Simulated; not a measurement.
# Trial structures of CrWN2: starts and ends

The calculation used DFT PBE, scalar-relativistic, plane waves, PAW. Settings: cutoff 420 eV, Γ-centred meshes spaced at most about 0.3 Å⁻¹, and about 0.25 Å⁻¹ or finer for metals (2π included), Gaussian smearing. Collinear spin in cells that started with moments and kept them past the coarse steps, no spin elsewhere.

Each guess was relaxed in cell and atoms at zero pressure, within the symmetry of its start. All energies are static (0 K, no zero-point motion). Coordination counts N atoms around Cr and W (those within 1.25 times the shortest such distance or 1.15 times the sum of covalent radii).

```json
{"guess": "1", "made from": "random cell", "start group": "I4/mmm", "V start (Å³/atom)": "14.7", "end group": "?", "V end (Å³/atom)": "?", "coordination at the end": "?", "gap on mesh (eV)": "?", "largest moment (μB)": "?", "E over the lowest end (meV/atom)": "?"}
{"guess": "2", "made from": "random cell", "start group": "P4/mmm", "V start (Å³/atom)": "13.1", "end group": "P4/mmm", "V end (Å³/atom)": "9.7", "coordination at the end": "Cr 6, W 6", "gap on mesh (eV)": "0", "largest moment (μB)": "2.2", "E over the lowest end (meV/atom)": "223"}
{"guess": "3", "made from": "random cell", "start group": "P-3m1", "V start (Å³/atom)": "15.3", "end group": "P-3m1", "V end (Å³/atom)": "9.2", "coordination at the end": "Cr 6, W 6", "gap on mesh (eV)": "0", "largest moment (μB)": "0.0", "E over the lowest end (meV/atom)": "0"}
{"guess": "4", "made from": "a Materials Project cell", "start group": "R3m", "V start (Å³/atom)": "9.4", "end group": "R3m", "V end (Å³/atom)": "9.6", "coordination at the end": "Cr 6, W 6", "gap on mesh (eV)": "0", "largest moment (μB)": "2.0", "E over the lowest end (meV/atom)": "32"}
```

Guess 1 as it starts:

```
Cr W N
1.0
    -2.46348    2.46348    2.42726
     2.46348   -2.46348    2.42726
     2.46348    2.46348   -2.42726
Cr W N
1 1 2
Direct
  0.00000 0.00000 0.00000
  0.50000 0.50000 0.00000
  0.50000 0.00000 0.50000
  0.00000 0.50000 0.50000
```

Question: Fill in the missing row: what does this guess relax into, and where does it rank?

Answer: It ends in space group I4/mmm (No. 139), with a = 3.999 Å, c = 5.885 Å, 11.8 Å³/atom and no gap, with moments up to 1.8 μB. It lies 0.33 eV/atom over the lowest end, above guess 2 and so the highest of the set. Counting N atoms around Cr and W, this end has Cr 4, W 4 and the lowest (guess 3) has Cr 6, W 6.

```cif
data_structure
_symmetry_space_group_name_H-M 'I4/mmm'
_symmetry_Int_Tables_number 139
_cell_length_a 3.9985
_cell_length_b 3.9985
_cell_length_c 5.8845
_cell_angle_alpha 90.000
_cell_angle_beta 90.000
_cell_angle_gamma 90.000
_cell_volume 94.08
loop_
_atom_site_label
_atom_site_type_symbol
_atom_site_symmetry_multiplicity
_atom_site_Wyckoff_symbol
_atom_site_fract_x
_atom_site_fract_y
_atom_site_fract_z
_atom_site_occupancy
Cr1 Cr 2 a 0.00000 0.00000 0.00000 1
W1 W 2 b 0.50000 0.50000 0.00000 1
N1 N 4 c 0.00000 0.50000 0.00000 1
```

Energies over the elements count from the elements' standard structures at the same level (N₂ as a molecule), with no fitted energy shifts.

Question: Is the lowest end bound against the elements?

Answer: Yes: its formation energy is −0.32 eV/atom. A negative formation energy is needed for stability but isn't enough: competing phases decide.

Spin–orbit coupling, which can matter for W, is left out. Another magnetic order may lie lower. Cells relaxed within their symmetry can be saddle points. Some candidate types were left out of the draw beforehand, so a known form may be missing.

Cost: 4 of the runs behind this (PBE cell relaxation; inputs of 4 atoms) took 3.3 to 28 min of wall time each, on one thread of Arm Neoverse V2. Launch command: `dft run input.yaml --threads 1 --pin off --max-ram 2560MiB --backend cpu --events-out ev --progress --plain --runs-dir out`. The hosts were shared, so the times are rough. The program was a development build.
